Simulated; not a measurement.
## In2Bi: levels along high-symmetry lines

```yaml
crystal:
  lattice:
    - [5.47600, 0.00000, 0.00000]
    - [-2.73800, 4.74236, 0.00000]
    - [0.00000, 0.00000, 6.54000]
  atoms:
    - { symbol: In, position: [0.00000, 0.00000, 0.00000] }
    - { symbol: In, position: [0.00000, 0.00000, 0.50000] }
    - { symbol: In, position: [0.33333, 0.66667, 0.75000] }
    - { symbol: In, position: [0.66667, 0.33333, 0.25000] }
    - { symbol: Bi, position: [0.33333, 0.66667, 0.25000] }
    - { symbol: Bi, position: [0.66667, 0.33333, 0.75000] }
```

Atom numbers follow the list: In1, In2, In3, In4, Bi5, Bi6.

The cell is COD entry 1527697, as deposited and not checked against the literature; nothing was relaxed.

No spin–orbit coupling, which matters for the heavy atoms here.

Theory: DFT, PBE, all-electron LAPW, scalar-relativistic.

Settings: a Γ-centred 6×6×5 k mesh, Fermi–Dirac smearing of 0.05 eV, basis error target 1 meV/atom, no spin polarisation.

Points in fractions of the reciprocal vectors of this cell: Γ (0, 0, 0), M (0.5, 0, 0), K (0.333, 0.333, 0), A (0, 0, 0.5), L (0.5, 0, 0.5), H (0.333, 0.333, 0.5). The path joins them by straight lines in the order Γ–M–K–Γ–A–L–H–A–L; legs that retrace an earlier one aren't tabulated. Energies are in eV from the Fermi level.

Question: Metal or insulator at this level of theory?

Answer: No gap opens: metallic or semimetallic.

Question: Tabulate bands 77 to 82, counted from the lowest band of the run, along the path.

Answer: 
```csv
k (1/Å),point,band 77,band 78,band 79,band 80,band 81,band 82
0.00,Γ,-1.74,-1.74,-0.57,-0.08,-0.08,0.04
0.17,,-1.26,-0.92,-0.78,-0.43,-0.08,0.01
0.33,,-1.51,-1.12,-0.89,-0.74,0.76,0.77
0.50,,-1.62,-1.27,-1.13,0.22,1.58,2.05
0.66,M,-1.74,-1.33,-1.21,1.51,1.55,2.05
0.76,,-2.29,-1.43,-0.67,1.29,1.70,1.77
0.85,,-2.44,-1.92,0.25,0.75,1.06,2.37
0.95,,-2.48,-1.44,0.16,0.41,1.24,2.64
1.04,K,-2.98,-0.56,-0.20,-0.20,2.01,2.44
1.24,,-2.31,-1.44,-1.20,1.18,1.36,2.13
1.43,,-1.63,-1.60,-1.51,0.35,0.37,1.73
1.62,,-1.12,-0.83,-0.81,-0.59,-0.25,0.37
1.81,Γ,-1.74,-1.74,-0.57,-0.08,-0.08,0.04
1.93,,-1.70,-1.70,-0.65,-0.17,-0.17,-0.11
2.05,,-1.62,-1.62,-1.26,-0.35,-0.35,0.71
2.17,,-1.61,-1.61,-1.45,-0.43,-0.43,0.23
2.29,A,-1.77,-1.77,-0.70,-0.70,-0.22,-0.22
2.46,,-1.69,-1.69,-0.53,-0.53,0.30,0.30
2.62,,-1.23,-1.23,0.14,0.14,1.34,1.34
2.79,,-0.62,-0.62,1.03,1.03,1.72,1.72
2.95,L,-0.17,-0.17,0.79,0.79,2.41,2.41
3.05,,-0.16,-0.16,0.80,0.80,1.96,1.96
3.14,,-0.11,-0.11,0.80,0.80,1.31,1.31
3.24,,-0.09,-0.09,0.46,0.46,1.00,1.00
3.34,H,-0.10,-0.10,-0.07,-0.07,0.95,0.95
3.53,,-0.76,-0.76,0.36,0.36,1.41,1.41
3.72,,-1.38,-1.38,-0.14,-0.14,1.96,1.96
3.91,,-1.75,-1.75,-0.55,-0.55,0.56,0.56
4.10,A,-1.77,-1.77,-0.70,-0.70,-0.22,-0.22
```

Cost: the run behind this (6 atoms in its input) needed 2.7 min of wall time on 2 threads (processor not recorded). The program was a development build.
